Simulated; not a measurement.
Crystal: BaAs2Ru2.

```xyz
5
Lattice="-2.0856 2.0856 6.2125 2.0856 -2.0856 6.2125 2.0856 2.0856 -6.2125" Properties=species:S:1:pos:R:3 pbc="T T T"
Ba    0.0000    0.0000    0.0000
Ru    2.0856    0.0000    3.1062
Ru    0.0000    2.0856    3.1062
As    0.0000    0.0000    4.3317
As    0.0000    0.0000    8.0932
```

The cell is a database's computed one.

Base run:

```yaml
Program: an electronic-structure code
Functional: PBEsol
Potentials_or_basis: built-in PAW
Cutoff: "420 eV (not typed: the program's choice for these potentials)"
k_mesh: 9 × 9 × 9
Occupations: fermi-dirac, width 0.05 eV
Spin: no spin polarisation
```

Its results: band gap on the k mesh none (metal or under the smearing width); pressure -3.0 GPa; largest force 0.060 eV/Å.

**Question.** The run is repeated on the same cell with these changes: functional from PBEsol to PBE. What comes out?

**Answer.** Band gap on the k mesh none (metal or under the smearing width); pressure 1.6 GPa; largest force 0.396 eV/Å.

PBE binds less tightly than PBEsol, so the same cell stands under more pressure.

Caveats: spin-orbit coupling is left out, which moves the levels of the heavy elements; the PAW data sets come from PBE, with cores solved anew for the run's functional, which leaves a small shift of forces and pressure (some runs).

Wall-clock times with 5 atoms in the input: PBEsol band structure, 7.2 s on 2 threads of AMD EPYC 9R45 (Zen 5); PBE band structure, 14 s on 2 threads of Intel Xeon Platinum 8488C (Sapphire Rapids). The times give a sense of scale, and aren't a controlled comparison. The hosts were shared with other jobs. The program was a development build.
